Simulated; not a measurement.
**B on a Be site in BeSe**

Computed with DFT PBEsol, scalar-relativistic, plane waves, PAW. Settings: 420 eV cutoff, 2×2×2 k-mesh, shifted by half a step, Gaussian smearing of 0.01 eV, collinear spin in charge 0 alone.

Host crystal, relaxed:

```
CELL_PARAMETERS angstrom
0.00000 2.56436 2.56436
2.56436 0.00000 2.56436
2.56436 2.56436 0.00000
ATOMIC_POSITIONS crystal
Be 0.00000 0.00000 0.00000
Se 0.25000 0.25000 0.25000
```

Supercell of 32 atoms, rows in host cell vectors: -1 -1 -1; 3 -1 -1; -1 -1 3. Atoms relax at the host's cell, keeping the symmetry that the supercell leaves at the site. The cell is small, so energies carry finite-size errors of tenths of an eV. The host's Kohn–Sham gap is 2.47 eV. Atoms are taken from and returned to the elements' standard states. Charged cells are corrected for image charges with the computed static dielectric tensor (mean 7.7) and aligned with the host's potential at far atoms (alignment terms reach 0.22 eV; the program doubts the alignment in some charges, where it is up to 0.22 eV). No band-filling term is added, and the Fermi level counts from the host's valence band top.

Defect: B on a Be site set at (0.000, 0.000, 0.000) of the host cell. Before relaxation its nearest neighbours are 4 Se at 2.22 Å.

```tsv
charge	E_f at the valence band top (eV)	over the neutral state (eV)	moment (μB)	largest move (Å)	atoms near the site
+1	1.15	-2.53	0.00	0.12	4 Se at 2.10 Å
0	3.67	0.00	0.50	0.11	4 Se at 2.11 Å
-1	6.57	2.90	0.00	0.08	4 Se at 2.14 Å
```

Among the charges computed the stable one is +1 at the valence band top and stays so across the gap. In charge 0, -1 the extra carrier would gain by moving to a band edge of the host, so it isn't bound in the gap. In charge 0 the cell has partly filled bands: a level of the defect may be part filled, the carrier may sit in the host's bands, or levels may cross between the k points, so transitions that involve it are doubtful. Without the alignment that the program doubts, the level (+1/0) would lie at 2.41 eV, inside the gap, so these runs don't decide whether the defect changes charge there. Fractional moments come from partly filled bands of the small cell.

Cost: 7 of the runs behind this (inputs of 2 to 32 atoms) needed 0.59 s to 2.6 min of wall time each (median 10 s), on 1 to 8 threads of Arm Neoverse V1 (where recorded). Of these: PBEsol single point, 10 s on 4 threads; PBEsol relaxation (3 runs), 21 s to 2.6 min each on 4 threads. Launch command of the longest: `dft run input.yaml --threads 4 --pin off --max-ram 6144MiB --backend cpu --events-out ev --progress --plain --runs-dir out`. Each time covers all that its run computed. Some machines were shared, and the program was a development build.
